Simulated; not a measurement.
**Varying the input for ZrO**

All trials start from this input:

```yaml
crystal:
  lattice:
    - [0.0, 2.312692, 2.312692]
    - [2.312692, 0.0, 2.312692]
    - [2.312692, 2.312692, 0.0]
  atoms:
    - { symbol: Zr, position: [0.0, 0.0, 0.0] }
    - { symbol: O, position: [0.5, 0.5, 0.5] }
basis:
  ecutwfc: 420
kpoints:
  mp_grid: { grid: [8, 8, 8] }
hamiltonian:
  xc: pbe
scf:
  occupations: { method: gaussian, width: 0.1 }
output:
  forces: true
  stress: true
  eigenvalues: true
```

Command:

```bash
dft run input.yaml --threads 1 --pin off --max-ram 1331MiB --backend cpu --events-out ev --progress --plain --runs-dir out
```

The run converges in 6 SCF iterations on 29 irreducible k-points: pressure -2.65 GPa, no gap.

The inputs are trials, many of them unsound on purpose. Their numbers show the effect of the settings and aren't properties of the material. Each trial's input is given as a difference from the reference's; energies are extrapolated to zero smearing where there is one, and pressure is positive in compression. Charged cells sit in a uniform background, and their pressures hang on that convention.

Trial 1:

```diff
 crystal:
+  symmetry: { time_reversal: false }
 basis:
-  ecutwfc: 420
+  ecutwfc: 240
 kpoints:
-  mp_grid: { grid: [8, 8, 8] }
+  mp_grid: { grid: [4, 4] }
 scf:
-  occupations: { method: gaussian, width: 0.1 }
+  occupations: { method: gaussian }
+  max_iter: 99
```

The program refuses the input:

```text
Error: YAML parse error: error: line 13 column 14: invalid length 2, expected an array of length 3
```

Next try, with these keys changed back:

```diff
 kpoints:
-  mp_grid: { grid: [4, 4] }
+  mp_grid: { grid: [8, 8, 8] }
```

The program refuses the input:

```text
Error: inconsistent input (crystal.symmetry.time_reversal, crystal.symmetry.detect): time_reversal: false is refused where crystal.symmetry.detect is not typed false — with detection left on, false cannot take time reversal from the run: detection, or the section that takes its place, decides whether it is kept …
```

Next try, with these keys changed back:

```diff
 crystal:
-  symmetry: { time_reversal: false }
```

The run converges in 6 SCF iterations on 29 irreducible k-points: energy 1.39 eV per atom above the reference, pressure -3.38 GPa (unreliable at so low a cutoff), no gap. It warns that the cutoff lies under the recommended one, 420 eV for these potentials.

Trial 2:

```diff
 crystal:
   lattice:
-    - [0.0, 2.312692, 2.312692]
-    - [2.312692, 0.0, 2.312692]
-    - [2.312692, 2.312692, 0.0]
+    - [0.0, 2.2509271444, 2.2509271444]
+    - [2.2509271444, 0.0, 2.2509271444]
+    - [2.2509271444, 2.2509271444, 0.0]
 basis:
-  ecutwfc: 420
+  ecutwfc: 180
 hamiltonian:
+  hubbard: { sites: [{ species: O, l: f, u_eff: 5.0 }] }
+  dispersion: d3bjatm
 scf:
-  occupations: { method: gaussian, width: 0.1 }
+  occupations: { method: methfessel_paxton, width: 0.0071 }
+  eigensolver: { mixed_precision: false }
+  max_iter: 4
```

The program refuses the input:

```text
Error: inconsistent input (hamiltonian.hubbard.sites[].l, hamiltonian.hubbard.sites[].shell): the file of O doesn't list 4f, and it can't be added: PBE doesn't bind the shell 4f of the free atom, whose level lies at +1.15 eV. Type an atom or ion with it (hamiltonian.pseudopotentials.projection_atoms), take another file or name another shell
```

Next try, with these keys changed back:

```diff
 hamiltonian:
-  hubbard: { sites: [{ species: O, l: f, u_eff: 5.0 }] }
```

It warns that the cutoff lies under the recommended one, 420 eV for these potentials. The run stops unconverged after 4 SCF iterations:

```text
Error: did not converge after 4 iterations: dr2 = 7.98e-4 (threshold 1.00e-7), under the density mixer `msr1`, which `scf.mixing.algorithm: auto` chose by the deck's other keys (type `scf.mixing.algorithm: msr1` to keep it); raise `scf.max_iter`, which need not help a stalled SCF …
```

Next try, with these keys changed back:

```diff
 scf:
-  max_iter: 4
+  max_iter: 99
```

The run converges in 8 SCF iterations on 29 irreducible k-points: pressure 6.68 GPa (unreliable at so low a cutoff), no gap. It warns that the cutoff lies under the recommended one, 420 eV for these potentials.

Trial 3:

```diff
 basis:
-  ecutwfc: 420
+  ecutwfc: 510
 kpoints:
-  mp_grid: { grid: [8, 8, 8] }
+  mp_grid: { grid: [3, 5, 1] }
 scf:
-  occupations: { method: gaussian, width: 0.1 }
+  occupations: { method: tetrahedron_uncorrected }
+  lower_state_search: "off"
 output:
+  dos: { projected: true }
```

The run converges in 7 SCF iterations on 8 irreducible k-points: energy 505 meV per atom above the reference, pressure 4.28 GPa, no gap. It warns that the printed bands weren't solved further after the SCF; that the mesh lowers the symmetry.

Trial 4:

```diff
 crystal:
   atoms:
-    - { symbol: Zr, position: [0.0, 0.0, 0.0] }
+    - { symbol: Zr, position: [0.0, 0.0, 0.0], spin: -3.0 }
 basis:
-  ecutwfc: 420
+  ecutwfc: "32 Ry"
 scf:
-  occupations: { method: gaussian, width: 0.1 }
+  occupations: { method: fermi_dirac, width: 0.68 }
+  lower_state_search: "off"
 output:
+  populations: true
+magnetization:
+  spin_polarized: true
```

The run converges in 15 SCF iterations on 29 irreducible k-points: energy 11.0 meV per atom below the reference (the smearing is far too wide for the extrapolation to zero width), pressure 4.77 GPa, no gap, cell moment 0.00 μB. It warns that the starting moments were lost.

Trial 5:

```diff
 kpoints:
-  mp_grid: { grid: [8, 8, 8] }
+  mp_grid: { grid: [4, 4, 4], shift: [0.5, 0.5, 0.5] }
 scf:
+  max_iter: 100
+relax:
+  adjacent_minimum: "off"
+  f_tol: -0.01
```

The program refuses the input:

```text
Error: invalid value for `relax.f_tol`: must be finite and > 0; got -0.01 eV/Å
```

Next try, with these keys changed back:

```diff
-relax:
-  adjacent_minimum: "off"
-  f_tol: -0.01
```

The run converges in 6 SCF iterations on 10 irreducible k-points: energy 24.2 meV per atom below the reference, pressure -2.73 GPa, no gap. It warns that the mesh lowers the symmetry.

Trial 6:

```diff
+total_charge: 2
 basis:
-  ecutwfc: 420
+  ecutwfc: "15 Ha"
 kpoints:
-  mp_grid: { grid: [8, 8, 8] }
+  mp_grid: { grid: [6, 6, 6] }
 hamiltonian:
-  xc: pbe
+  xc: pbesol
 scf:
+  max_iter: 300
 output:
-  eigenvalues: true
+  eigenvalues: false
+magnetization:
+  spin_polarized: true
```

The run converges in 11 SCF iterations on 16 irreducible k-points: pressure 75.24 GPa (with the neutralising background of the charged cell), cell moment 0.00 μB. It warns that the cutoff lies under the recommended one, 420 eV for these potentials; that no starting moments were given.

Trial 7:

```diff
 kpoints:
-  mp_grid: { grid: [8, 8, 8] }
+  mp_grid: { grid: [3, 7, 3] }
 scf:
+  mixing: { ndim: 12, preconditioner: kerker }
+  initial_density: { chi_scale: 0, normalization: atom }
+  max_iter: 76
 output:
+  dos: { projected: true }
```

The run converges in 8 SCF iterations on 22 irreducible k-points: energy 67.5 meV per atom above the reference, pressure -1.28 GPa, no gap. It warns that the mesh lowers the symmetry.

Trial 8 (origin moved):

```diff
 crystal:
   atoms:
-    - { symbol: Zr, position: [0.0, 0.0, 0.0] }
-    - { symbol: O, position: [0.5, 0.5, 0.5] }
+    - { symbol: Zr, position: [0.577, 0.232, 0.265] }
+    - { symbol: O, position: [1.077, 0.732, 0.765] }
 basis:
-  ecutwfc: 420
+  ecutwfc: "29 Ry"
+  ecutrho_ratio: 8
+  precision: f64
 scf:
-  occupations: { method: gaussian, width: 0.1 }
+  occupations: { method: fermi_dirac, width: "100 K" }
+  max_iter: 30
+  convergence: { dr2_threshold: "1e-8 eV" }
```

The run converges in 6 SCF iterations on 29 irreducible k-points: energy 5.72 meV per atom above the reference, pressure -2.45 GPa, no gap. It warns that the cutoff lies under the recommended one, 420 eV for these potentials; that the SCF threshold is loose for the stress.

Timing: 12 of the runs behind this (inputs of 2 atoms; 1 unconverged or failed) lasted 1.1 to 39 s of wall time each (median 2 s), on one thread (processor not recorded). For example: PBE+D3(BJ)+ATM single point, 1.4 s; PBE single point (7 runs), 1.1 to 5.8 s each; PBEsol single point, 2.3 s. The times give a sense of scale, and aren't a controlled comparison. The program was a development build.
